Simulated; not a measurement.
# Structures of SrPb3: which is lowest?

Plane-wave DFT with scalar-relativistic PAW potentials, cutoff 420 eV, Γ-centred meshes chosen by cell and gap, Gaussian smearing with energies taken to zero width. Every cell was relaxed (cell and atoms) in a run of its own, within the symmetry of its start. Functional: PBE.

Relaxed structures (starts from databases or built by putting these elements on another compound's sites):
A. Pm-3m, 4 atoms in the computed cell, a = 5.050 Å; sites (symmetry × multiplicity) Sr m-3m × 1, Pb 4/mm.m × 3; start: database
B. Pm-3n, 8 atoms in the computed cell, a = 6.460 Å; sites (symmetry × multiplicity) Sr m-3. × 2, Pb -4m.2 × 6; start: built

Task: Rank them by energy. Could pressure change the order?

Result:
```csv
structure,group,E − E(lowest) (meV/atom),V (Å³/atom),gap on mesh (eV)
A,Pm-3m,0.0,32.20,0.00
B,Pm-3n,170,33.70,0.00
```

A is lowest, 170 meV/atom under B. The lowest is also the densest of these, so pressure wouldn't bring one of the others in at first order. Other structures may lie lower than all of these, and vibrations aren't counted.

Spin-orbit coupling is left out, which matters for the bands of heavy elements. For Tl, Pb and Bi spin-orbit coupling shifts energies too.

Of two timed runs behind this (PBE cell relaxation; inputs of 4 to 8 atoms), the shorter took 2.7 min of wall time and the longer 5 min, on one thread of AMD EPYC (Zen 3). Launch command: `dft run input.yaml --threads 1 --pin off --max-ram 2560MiB --backend cpu --events-out ev --progress --plain --runs-dir out`. The hosts were shared, and the program was a development build.
